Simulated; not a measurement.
**Does Sr2ZrO4 in I4/mmm form from SrO and ZrO2?**

Plane-wave DFT with scalar-relativistic PAW potentials, cutoff 420 eV, Γ-centred meshes chosen by cell and gap, Gaussian smearing with energies taken to zero width. Every cell was relaxed (cell and atoms) in a run of its own, within the symmetry of its start. Functional: PBEsol.

The ternary relaxed to I4/mmm, 7 atoms in the computed cell, a = 4.105 Å, c = 12.647 Å; sites (symmetry × multiplicity) Sr 4mm × 4, Zr 4/mmm × 2, O 4mm × 4 + mmm. × 4.

Total energies hold large constants for each element; a whole number of eV per atom of each element is taken off below, which cancels in a balanced reaction.

| compound | lowest structure computed | structures tried | V (Å³/atom) | gap on mesh (eV) | E (eV per formula unit, common shift removed) |
| --- | --- | --- | --- | --- | --- |
| Sr2ZrO4 | I4/mmm | 1 | 15.22 | 3.17 | -23.4516 |
| SrO | Fm-3m | 2 | 16.80 | 3.20 | -6.1156 |
| ZrO2 | P2_1/c | 5 | 11.63 | 3.59 | -10.7722 |

Task: Balance the reaction and work out its energy at 0 K.

Result: The balance is 2 SrO + ZrO2 → Sr2ZrO4. ΔE = -0.448 eV per formula unit, -64 meV/atom, and the volume changes by 4.4 %. The ternary lies below these binaries, so it can form from them; whether it is stable also hangs on other ternaries and on other oxidation states, which this balance leaves out. Against the elements it is bound by 3.18 eV/atom, 50 times the size of this reaction energy: most of the binding is already in the binaries, and stability is decided by the small rest. A lower form of a binary that wasn't tried would raise the value, and a lower form of the ternary would lower it.

Cost: 6 timed runs behind this needed 1.2 s to 1.9 min of wall time each (median 6.1 s), on 1 to 4 threads of various Arm Neoverse and Intel Xeon processors (where recorded). Launch command of the longest: `dft run input.yaml --threads 4 --pin off --max-ram 10240MiB --backend cpu --events-out ev --progress --plain --runs-dir out`. Some hosts were shared, and the program was a development build.
